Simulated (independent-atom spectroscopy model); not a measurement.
Simulated survey. Each area is atoms × Dirac-Hartree-Slater cross section × dipole angular factor (unpolarised light) × TPP-2M mean free path, with flat transmission and tabulated elemental binding energies, so there are no chemical shifts. The TPP-2M gap parameter is set to 0, which shortens the paths if the solid is an insulator. The tabulated P 2p energy lies about 5 eV above that of elemental phosphorus, near the values of phosphates. At this photon energy non-dipole terms are ignored and TPP-2M is extrapolated. Listed are full shells bound by more than 14 eV, with kinetic energy above 150 eV and area above 1 % of the strongest (a doublet is listed only if both partners pass the cuts on binding and kinetic energy, and then whole if its stronger partner passes 1 %); Auger lines and the 2s levels of N, O and F are left out, and shallow levels are bands in real solids. Conditions: photon energy 5414.7 eV, 60° between source and analyser; density 7.796 g/cm³.

Q: Which composition gives this spectrum?

```
binding energy (eV)  relative intensity
               16.8                 1.0
               19.3                0.59
               50.9                 4.5
               55.7                 2.5
               87.1                 3.6
              102.5                 3.1
              105.3                 2.2
              189.3                 3.4
              196.0                 6.6
              205.8                 3.7
              274.7                 3.9
              335.2                 8.1
              340.5                 5.8
              532.3                26.4
              559.9                14.5
              671.6                17.4
              836.0                15.2
              853.0                11.0
             1128.0                27.1
             1209.0                14.7
             1362.0                13.3
             2145.5                37.7
             3173.0               100.0
             3330.0                52.4
             3604.0                39.3
```

In this model the signal per atom, relative to the largest, is 0.542 for the peak at 1128.0, 1.00 for the peak at 3173.0, 0.377 for the peak at 2145.5.

A. La₆P₁₇Pd₆
B. LaP₂Pd₂
C. La₃P₆Pd₂₀
D. LaPPd

A: B. Assignments: 16.8 La 5p3/2, 19.3 La 5p1/2, 50.9 Pd 4p3/2, 55.7 Pd 4p1/2, 87.1 Pd 4s, 102.5 La 4d5/2, 105.3 La 4d3/2, 189.3 P 2s, 196.0 La 4p3/2, 205.8 La 4p1/2, 274.7 La 4s, 335.2 Pd 3d5/2, 340.5 Pd 3d3/2, 532.3 Pd 3p3/2, 559.9 Pd 3p1/2, 671.6 Pd 3s, 836.0 La 3d5/2, 853.0 La 3d3/2, 1128.0 La 3p3/2, 1209.0 La 3p1/2, 1362.0 La 3s, 2145.5 P 1s, 3173.0 Pd 2p3/2, 3330.0 Pd 2p1/2, 3604.0 Pd 2s. Intensity over signal per atom gives La 27.1/0.542 ≈ 50, Pd 100.0/1.00 ≈ 100, P 37.7/0.377 ≈ 100, in the ratio 1 : 2 : 2.
